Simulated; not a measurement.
A plane-wave DFT run (scalar-relativistic PAW potentials unless the input names others): input and command.

```yaml
crystal:
  lattice:
    - [-3.9328691039, -7.8657382078, -3.9328691039]
    - [3.9328691039, -3.9328691039, -7.8657382078]
    - [3.9328691039, -7.8657382078, 3.9328691039]
  atoms:
    - { symbol: K, position: [0.5865883484, 0.3147259438, 0.2436548877] }
    - { symbol: K, position: [0.4967449849, 0.0186073895, 0.5063451123] }
    - { symbol: K, position: [0.410124271, 0.6666666667, 0.7687951136] }
    - { symbol: K, position: [0.3330820246, 0.3347840843, 2.77772e-05] }
    - { symbol: K, position: [0.2346476255, 0.0186073895, 0.2436548877] }
    - { symbol: K, position: [0.1488422952, 0.6666666667, 0.5057871634] }
    - { symbol: K, position: [1.0011994423, -0.001450751, 2.77772e-05] }
    - { symbol: K, position: [0.9344910382, 0.6666666667, 0.2442128366] }
    - { symbol: K, position: [0.6732090623, 0.6666666667, -0.0187951136] }
    - { symbol: K, position: [0.082133891, 0.3347840843, 0.7499722228] }
    - { symbol: K, position: [0.8486857078, 0.3147259438, 0.5063451123] }
    - { symbol: K, position: [0.7502513087, -0.001450751, 0.7499722228] }
    - { symbol: Br, position: [0.4643885941, 0.3588417196, 0.6081322686] }
    - { symbol: Br, position: [0.366914733, 1.016170534, 0.875] }
    - { symbol: Br, position: [0.3122253167, 0.6666666667, 0.1378900159] }
    - { symbol: Br, position: [0.2073410899, 0.3353178202, 0.375] }
    - { symbol: Br, position: [0.1565636471, 0.9744916137, 0.6081322686] }
    - { symbol: Br, position: [0.9267696863, 0.3588417196, 0.1418677314] }
    - { symbol: Br, position: [0.8759922435, 0.9980155131, 0.375] }
    - { symbol: Br, position: [0.6189447392, 0.9744916137, 0.1418677314] }
    - { symbol: Br, position: [0.0416666667, 0.6666666667, 0.875] }
    - { symbol: Br, position: [0.7711080166, 0.6666666667, 0.6121099841] }
    - { symbol: Br, position: [0.7164186003, 0.3171627993, 0.875] }
total_charge: 1
basis:
  ecutwfc: 420
kpoints:
  mp_grid: { grid: [4, 4, 2] }
hamiltonian:
  xc: pbesol
scf:
  occupations: { method: fermi_dirac, width: 0.3 }
  n_extra_bands: 0
  max_iter: 100
output:
  forces: true
  eigenvalues: true
  stress: true
```

```bash
dft run input.yaml --threads 4 --pin off --max-ram 9216MiB --backend cpu --events-out ev --progress --plain --runs-dir out
```

Question: What will the program do with this input?

Answer: The program refuses it, because of too few bands (scf.n_extra_bands: not typed → 0). Also changed, but not at fault: scf.occupations: {"method": "gaussian", "width": 0.05} → {"method": "fermi_dirac", "width": 0.3}. With the sound run's settings it is accepted.

Abridged log:
```
Error: inconsistent input (scf.n_extra_bands, scf.occupations.method): n_bands = 92 leaves no empty band above the 92 bands per channel that the deck's 184 electrons occupy, and the occupations search for the Fermi level (a smearing at a finite width, or tetrahedra): a level found among occupied bands alone can fill a metal as an insulator; raise scf.n_extra_bands until at least 93 bands are solved (omitted, it auto-derives to 129) (see scf.n_extra_bands in the input reference)
```